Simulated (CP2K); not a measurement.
# SbPt in CP2K: convergence with cutoff ry

Input of the first run (cutoff ry 90 Ry); the others differ in this setting and in those tied to it:

File sbpt_converge.inp:

```
&GLOBAL
  PROJECT sbpt_converge
  RUN_TYPE ENERGY_FORCE
  PRINT_LEVEL LOW
&END GLOBAL
&FORCE_EVAL
  METHOD QS
  STRESS_TENSOR ANALYTICAL
  &DFT
    BASIS_SET_FILE_NAME BASIS_MOLOPT
    POTENTIAL_FILE_NAME GTH_POTENTIALS
    &MGRID
      CUTOFF 90
      REL_CUTOFF 60
      NGRIDS 4
    &END MGRID
    &QS
      METHOD GPW
      EPS_DEFAULT 1.0E-10
    &END QS
    &KPOINTS
      SCHEME MONKHORST-PACK 6 6 4
      GAMMA_CENTERED T
      SYMMETRY T
      SYMMETRY_BACKEND SPGLIB
    &END KPOINTS
    &SCF
      SCF_GUESS ATOMIC
      EPS_SCF 1.0E-6
      MAX_SCF 100
      ADDED_MOS 20
      CHOLESKY OFF
      EPS_EIGVAL 1.0E-7
      &DIAGONALIZATION ON
        ALGORITHM STANDARD
      &END DIAGONALIZATION
      &MIXING ON
        METHOD BROYDEN_MIXING
        ALPHA 0.4
        BETA 1.5
        NBUFFER 8
      &END MIXING
      &SMEAR ON
        METHOD FERMI_DIRAC
        ELECTRONIC_TEMPERATURE [K] 580.226
      &END SMEAR
    &END SCF
    &XC
      &XC_FUNCTIONAL
        &GGA_X_PBE
        &END GGA_X_PBE
        &GGA_C_PBE
        &END GGA_C_PBE
      &END XC_FUNCTIONAL
    &END XC
    &PRINT
      &KPOINTS ON
      &END KPOINTS
      &MULLIKEN ON
      &END MULLIKEN
      &MO ON
        ENERGIES T
        OCCUPATION_NUMBERS T
        &EACH
          QS_SCF 0
        &END EACH
        ADD_LAST NUMERIC
      &END MO
    &END PRINT
  &END DFT
  &SUBSYS
    &CELL
      ABC 4.1200000000 4.1200000000 5.4700000000
      ALPHA_BETA_GAMMA 90.0000000000 90.0000000000 119.9999999999
      PERIODIC XYZ
    &END CELL
    &COORD
      SCALED
      Pt  -0.0031060000 -0.0026410000 0.5009720000
      Pt  -0.0012870000 -0.0032350000 0.0025730000
      Sb  0.6665610000 0.3352440000 0.7489750000
      Sb  0.3325130000 0.6712450000 0.2494920000
    &END COORD
    &KIND Pt
      BASIS_SET DZVP-MOLOPT-SR-GTH-q18
      POTENTIAL GTH-PBE-q18
    &END KIND
    &KIND Sb
      BASIS_SET DZVP-MOLOPT-SR-GTH-q5
      POTENTIAL GTH-PBE-q5
    &END KIND
    &PRINT
      &ATOMIC_COORDINATES ON
      &END ATOMIC_COORDINATES
      &CELL ON
      &END CELL
    &END PRINT
  &END SUBSYS
  &PRINT
    &FORCES ON
    &END FORCES
    &STRESS_TENSOR ON
    &END STRESS_TENSOR
  &END PRINT
&END FORCE_EVAL
```

Potentials or basis: GTH_POTENTIALS Pt GTH-PBE-q18, Sb GTH-PBE-q5; DZVP-MOLOPT-SR-GTH basis.

Command:

```bash
$ OMP_NUM_THREADS=1 cp2k.psmp -i sbpt_converge.inp -o sbpt_converge.out
```

The cell isn't the ideal one: atoms moved at random, drawn with an rms of 0.02 Å.

Hardware: 1 thread of Arm Neoverse N1 (shared host).

Task: The values tried are 90 Ry, 140 Ry, 190 Ry, 250 Ry, 320 Ry, 380 Ry, 450 Ry, 560 Ry, 720 Ry, loosest first. From which on does the energy stay within 1 meV/atom of the tightest run that finished?

Result: From 190 Ry on.

```tsv
cutoff ry	energy less the tightest run, at zero smearing (meV/atom)	pressure (GPa)	SCF cycles	CPU time (s)	peak memory (GiB)
90 Ry	-40.93	14.29	13	61	0.25
140 Ry	3.99	12.12	13	62	0.26
190 Ry	-1.00	12.18	13	60	0.27
250 Ry	-0.40	12.18	13	64	0.29
320 Ry	-0.09	12.18	13	66	0.31
380 Ry	0.00	12.17	13	68	0.36
450 Ry	0.00	12.17	13	70	0.36
560 Ry	-0.01	12.17	13	68	0.41
720 Ry	0.00	12.17	13	73	0.51
```

Against the tightest run, the pressure stays within 0.1 GPa from 140 Ry on. The tightest run that finished is the yardstick and may itself not be fully converged.

Caveat, for the tightest run too: the basis of atomic orbitals isn't converged, which shifts pressures, moduli and gaps. Spin-orbit coupling is left out, which matters for the levels of Pt, Sb.
